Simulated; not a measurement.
A relaxation computed with an electronic-structure code, from input to last step.

```yaml
crystal:
  lattice:
    - [-2.3629513891, 2.3629513891, 5.825651219]
    - [2.3629513891, -2.3629513891, 5.825651219]
    - [2.3629513891, 2.3629513891, -5.825651219]
  atoms:
    - { symbol: Ba, position: [0.0, 0.0, 0.0] }
    - { symbol: Al, position: [0.25, 0.75, 0.5] }
    - { symbol: Al, position: [0.75, 0.25, 0.5] }
    - { symbol: Al, position: [0.3800864561, 0.3800864561, 0.0] }
    - { symbol: Al, position: [0.6199135439, 0.6199135439, 0.0] }
basis:
  ecutwfc: 420
kpoints:
  mp_grid: { grid: [12, 12, 12] }
hamiltonian:
  xc: pbe
scf:
  occupations: { method: gaussian, width: 0.1 }
output:
  forces: true
  stress: true
  eigenvalues: true
relax:
  adjacent_minimum: "off"
  f_tol: 0.01
  max_steps: 30
  cell: { stress_tol: 0.1, fix: [volume] }
```

```bash
dft run input.yaml --threads 2 --pin off --max-ram 5120MiB --backend cpu --events-out ev --progress --plain --runs-dir out
```

These are results of DFT PBE, scalar-relativistic, plane waves, PAW, not measurements.

The volume is held at 1.1 times that of the relaxed cell.

Of 4 frames 3 are shown, positions in Å and forces in eV/Å; the SCF threshold varies from step to step. Steps run on the plane waves of an earlier cell, with a Pulay correction in the pressure. The basis is chosen afresh for the last frame, the zero of the energies, and at times for earlier ones too; energy and pressure step there, also at an unchanged geometry.

```xyz
5
Lattice="-2.3630 2.3630 5.8257 2.3630 -2.3630 5.8257 2.3630 2.3630 -5.8257" Properties=species:S:1:pos:R:3:forces:R:3 pbc="T T T" step=1 free_energy_over_end_meV_per_atom=0.10 pressure_GPa=-4.00
Ba    0.0000    0.0000    0.0000    0.0000    0.0000    0.0000
Al    2.3630    0.0000    2.9128    0.0000    0.0000    0.0000
Al    0.0000    2.3630    2.9128    0.0000    0.0000    0.0000
Al    0.0000    0.0000    4.4285    0.0000    0.0000   -0.0529
Al    0.0000    0.0000    7.2228    0.0000    0.0000    0.0529
5
Lattice="-2.3658 2.3658 5.8115 2.3658 -2.3658 5.8115 2.3658 2.3658 -5.8115" Properties=species:S:1:pos:R:3:forces:R:3 pbc="T T T" step=2 free_energy_over_end_meV_per_atom=0.01 pressure_GPa=-3.96
Ba    0.0000    0.0000    0.0000    0.0000    0.0000    0.0000
Al    2.3658    0.0000    2.9057    0.0000    0.0000    0.0000
Al    0.0000    2.3658    2.9057    0.0000    0.0000    0.0000
Al    0.0000    0.0000    4.4080    0.0000    0.0000    0.0187
Al    0.0000    0.0000    7.2150    0.0000    0.0000   -0.0187
5
Lattice="-2.3654 2.3654 5.8136 2.3654 -2.3654 5.8136 2.3654 2.3654 -5.8136" Properties=species:S:1:pos:R:3:forces:R:3 pbc="T T T" step=4 free_energy_over_end_meV_per_atom=0.00 pressure_GPa=-3.97
Ba    0.0000    0.0000    0.0000    0.0000    0.0000    0.0000
Al    2.3654    0.0000    2.9068    0.0000    0.0000    0.0000
Al    0.0000    2.3654    2.9068    0.0000    0.0000    0.0000
Al    0.0000    0.0000    4.4120    0.0000    0.0000    0.0012
Al    0.0000    0.0000    7.2152    0.0000    0.0000   -0.0012
```

It took 40 s on 2 threads of Arm Neoverse V1 (shared host), peak memory 0.61 GiB.